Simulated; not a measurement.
## Ga2AsP: enthalpy against pressure

Ga2AsP, R3m, a = 3.922 Å, c = 19.226 Å. The structure is a Materials Project entry; whether it is the stable form wasn't checked. The program: PBEsol, PAW, 420 eV, Γ-centred 12×12×12 mesh on 4 atoms, Gaussian smearing 0.02 eV; no spin polarisation. Cell and atoms are relaxed at each pressure, and no other structure is tried, so the rows at high pressure may lie past a change of phase. y is the enthalpy over the state at zero pressure; there V0 = 21.345 Å³/atom. The pressures are the targets, met within 0.04 GPa.

```tsv
P (GPa)	y (eV/atom)
-2.0	-0.2701
0.0	0.0000
2.0	0.2631
5.0	0.6466
10.0	1.2609
20.0	?
40.0	4.5326
```

Problem. Fit y = c1 P + c2 P² + c3 P³ to the other rows, say what c1 and c2 mean, and predict the missing value.

Solution. Least squares on the rows shown. y = 0.13316 P − 0.00078015 P² + 7.1005×10⁻⁶ P³. Since dH/dP = V, c1 is V0: 0.13316 eV/GPa × 160.2 = 21.332 Å³ against 21.345; c2 = −V0/(2B0) gives B0 = 85 GPa, where a Birch–Murnaghan fit to the volumes of the same runs (not shown) gives 77 GPa: a cubic over this range folds the higher terms into c2. Above P = −c2/(3 c3) = 37 GPa the cubic's slope, the volume, would rise with pressure, so the form fails there. At P = 20.0 the fit asked for gives 2.4079 eV/atom. The run gave 2.4177 eV/atom, so the fit is 0.0098 eV/atom too low, 0.2 % of the span of the series, against an rms of 0.0004 eV/atom on the fitted rows. With a term in P⁴ added, a fit to the same known rows predicts 2.4232 eV/atom, a smaller miss on the other side.

Cost: 13 of the runs behind this (inputs of 4 atoms) took 21 s to 2.7 min of wall time each (median 58 s), on 1 to 4 threads of Intel Xeon 6975P-C (Granite Rapids) or Intel Xeon Platinum 8488C (Sapphire Rapids). Of these: PBEsol cell relaxation, 21 s on 4 threads. Launch command of the longest: `dft run input.yaml --threads 1 --pin off --max-ram 2560MiB --backend cpu --events-out ev --progress --plain --runs-dir out`. The hosts were shared, and the program was a development build.
